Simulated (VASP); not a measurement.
## BaO (strained measured structure), r²SCAN single-point calculation: the unnamed code's output and VASP's

```xyz
2
Lattice="0.0000 2.8035 2.7497 2.8035 0.0000 2.7497 2.8035 2.8035 0.0000" Properties=species:S:1:pos:R:3 pbc="T T T"
Ba    0.0000    0.0000    0.0000
O     2.8035    2.8035    2.7497
```

The unnamed code printed

```
SCF 1 converged in 7 iterations: F = -6535.957235 eV  dr2 = 1.02e-8
  greatest PAW one-centre occupation: 0.949 electrons in one spin orbital (limit 2), on the Ba atom at site 0 (counted from 0), in its partial waves of l = 0
NSCF: frozen V_eff on 7 k-points
SCF converged after 7 iterations
Free energy (F): -6535.957235 eV
Harris-Foulkes:  -6535.957235 eV  (|F-HF|=8.39e-9)
Internal energy: -6535.957235 eV  (E = F + TS)
E sigma→0 (E₀):  -6535.957235 eV
Fermi energy:    8.194543 eV
--- Per-component energies (eV) ---
  E_band       = -27.513783
  E_kinetic    = 345.574646
  E_local      = -570.188887  (includes V_loc(G=0)·N_el)
  E_nonlocal   = 103.105201
  E_hartree    = 203.585483
  E_xc         = -232.346856
  E_vxc        = -256.099590  (∫ρ·V_xc dr)
  E_paw        = -5410.975851  (= ΣΔE_a)
  E_vpaw       = -71.419664  (= ΣTr[D̂ρ^β])
  E_aug_tail   = 0.000997  (compensation charges beyond the density's cutoff)
  E_vtau       = 14.340706  (kinetic-family band-sum trace: ∫τ·v_τ [+ j·A + Jᵃ·Aᵃ] dr)
  E_ewald      = -974.750442
  E_core_change = 0.038475  (= ΣΔE_core)
  E_smearing   = -0.000000  (= −TS)
  E_closure    = -0.000000  (closes the sum)
  Σ components = -6535.957235   (vs F -6535.957235, Δ=0.00e0)
--- Forces (eV/Å), atoms counted from 1 ---
  atom   1  Ba    -0.00000000     0.00000000     0.00000000
  atom   2  O      0.00000000     0.00000000    -0.00000000
  max |Σ_I F_I| component: 2.45e-29 eV/Å
--- Stress (GPa, compression-positive) ---
       -1.518257       0.000000       0.000000
        0.000000      -1.518257       0.000000
        0.000000       0.000000       0.001735
  P = ⅓ Tr σ = -1.0116 GPa (-10.116 kbar)
--- Band table (eV; the first three rows and the last of 59) ---
  k-point 0: bands = ["-18.4578", "-7.8181", "-2.5981", "-2.5981", "-2.5904", "7.6635", "7.6635", "7.7491", "12.2190", "13.2642", "13.2642", "13.3972"]
  k-point 1: bands = ["-18.4220", "-7.9128", "-2.6429", "-2.6187", "-2.6024", "7.4005", "7.4988", "7.5525", "12.8087", "13.0993", "13.5341", "13.6135"]
  k-point 2: bands = ["-18.3336", "-8.1432", "-2.7475", "-2.6678", "-2.6285", "6.8566", "7.1403", "7.1630", "12.9034", "14.2727", "14.3192", "14.3635"]
  k-point 58: bands = ["-18.1259", "-8.0097", "-4.0024", "-3.1856", "-3.1856", "7.8945", "7.8945", "8.1945", "10.4964", "14.6763", "17.0288", "17.6197"]
```

Datasets and cutoffs are each program's own. VASP's cell holds 16 valence electrons and the unnamed code's 16. The unnamed code's stress includes a Pulay correction; VASP's doesn't.

What does VASP give for the same cell and level of theory?

gap between bands v and c 2.24 eV; least direct gap 2.24 eV; pressure 0.6 GPa.

From OUTCAR

```
k-points           NKPTS =     59   k-points in BZ     NKDIM =     59   number of bands    NBANDS=     15

   NELECT =      16.0000    total number of electrons

   dimension x,y,z NGX =    30 NGY =   30 NGZ =   30
   dimension x,y,z NGXF=    60 NGYF=   60 NGZF=   60

  energy-cutoff  :      520.00
  volume of cell :       43.22
      direct lattice vectors                 reciprocal lattice vectors
     0.000000000  2.803542995  2.749656472    -0.178345758  0.178345758  0.181840897
     2.803542995  0.000000000  2.749656472     0.178345758 -0.178345758  0.181840897
     2.803542995  2.803542995  0.000000000     0.178345758  0.178345758 -0.181840897

 k-points in reciprocal lattice and weights: KPOINTS created by Atomic Simulation Env
   0.00000000  0.00000000  0.00000000       0.002
   0.12500000  0.00000000  0.00000000       0.016
   0.25000000  0.00000000  0.00000000       0.016
   0.37500000  0.00000000  0.00000000       0.016
   0.50000000  0.00000000  0.00000000       0.008
   0.12500000  0.12500000  0.00000000       0.004
   0.25000000  0.12500000  0.00000000       0.016
   0.37500000  0.12500000  0.00000000       0.016
   ...

 E-fermi :   1.7158

 k-point     1 :       0.0000    0.0000    0.0000
  band No.  band energies     occupation
      1     -25.1433      2.00000
      2     -14.4012      2.00000
      3      -9.2621      2.00000
      4      -9.2621      2.00000
      5      -9.2506      2.00000
      6       1.1754      2.00000
      7       1.1754      2.00000
      8       1.2672      2.00000
      9       5.5692      0.00000
     10       6.6216      0.00000
     11       6.6216      0.00000
     12       6.7534      0.00000
     13       8.9187      0.00000
     14       9.2201      0.00000
     15      11.8948      0.00000

 k-point     2 :       0.1250    0.0000    0.0000
  band No.  band energies     occupation
      1     -25.1080      2.00000
      2     -14.4956      2.00000
      3      -9.3047      2.00000
      4      -9.2829      2.00000
      5      -9.2631      2.00000
      6       0.8871      2.00000
      7       0.9908      2.00000
      8       1.0485      2.00000
      9       6.1768      0.00000
     10       6.5361      0.00000
     11       6.9181      0.00000
     12       6.9966      0.00000
     13       9.3085      0.00000
     14       9.6181      0.00000
     15      12.8692      0.00000

 k-point     3 :       0.2500    0.0000    0.0000
  band No.  band energies     occupation
      1     -25.0207      2.00000
      2     -14.7253      2.00000
      3      -9.4040      2.00000
      4      -9.3322      2.00000
      5      -9.2893      2.00000
      6       0.2959      2.00000
      7       0.5930      2.00000
      8       0.6180      2.00000
      9       6.3928      0.00000
     10       7.7165      0.00000
     11       7.7518      0.00000
     12       7.7841      0.00000
     13      10.2904      0.00000
     14      10.6050      0.00000
     15      14.9652      0.00000

 k-point     4 :       0.3750    0.0000    0.0000
  band No.  band energies     occupation
      1     -24.9305      2.00000
      2     -14.9573      2.00000
      3      -9.4953      2.00000
      4      -9.3801      2.00000
      5      -9.3142      2.00000
      6      -0.1910      2.00000
      7       0.2455      2.00000
      8       0.2463      2.00000
      9       6.6434      0.00000
     10       8.6696      0.00000
     11       8.7047      0.00000
     12       9.3927      0.00000
     13      11.5561      0.00000
     14      11.8210      0.00000
     15      15.9597      0.00000

 k-point     5 :       0.5000    0.0000    0.0000
  band No.  band energies     occupation
      1     -24.8921      2.00000
      2     -15.0541      2.00000
      3      -9.5309      2.00000
      4      -9.3995      2.00000
      5      -9.3241      2.00000
      6      -0.3735      2.00000
      7       0.1046      2.00000
      8       0.1129      2.00000
      9       6.8303      0.00000
     10       9.1207      0.00000
     11       9.1669      0.00000
     12      10.1289      0.00000
     13      12.4768      0.00000
     14      12.6581      0.00000
     15      15.7027      0.00000

 k-point     6 :       0.1250    0.1250    0.0000
  band No.  band energies     occupation
      1     -25.0945      2.00000
      2     -14.5265      2.00000
      3      -9.3519      2.00000
      4      -9.3519      2.00000
      5      -9.1908      2.00000
      6       0.5754      2.00000
      7       1.1449      2.00000
      8       1.1449      2.00000
      9       6.0402      0.00000
     10       6.1898      0.00000
     11       7.2824      0.00000
     12       7.2824      0.00000
     13       9.1463      0.00000
     14      10.0926      0.00000
     15      13.1990      0.00000

 ...

  Total       -0.0236588     -0.0236588      0.5016021      0.0000000      0.0000000     -0.0000000
  in kB       -0.8769630     -0.8769630     18.5928974      0.0000000      0.0000000     -0.0000000
  external PRESSURE =       5.6129905 kB  Pullay stress =       0.0000000 kB

 POSITION                                       TOTAL-FORCE (eV/Angst)
 -----------------------------------------------------------------------------------
      0.00000      0.00000      0.00000         0.000000     -0.000000      0.000000
      2.80354      2.80354      2.74966        -0.000000      0.000000      0.000000
 -----------------------------------------------------------------------------------
    total drift:                                0.000000      0.000000      0.000000

  FREE ENERGIE OF THE ION-ELECTRON SYSTEM (eV)
  ---------------------------------------------------
  free  energy   TOTEN  =       -37.8239367426 eV

  energy  without entropy=      -37.8239367426  energy(sigma->0) =      -37.82393674
```

Time and hardware: the r2SCAN single point behind this (2 atoms in its input) took 2.9 min (wall time) on one MPI rank of Intel Xeon Platinum 8488C. Launch command: `mpirun -np 1 vasp_std`. The host was shared with other jobs, which can slow a run.
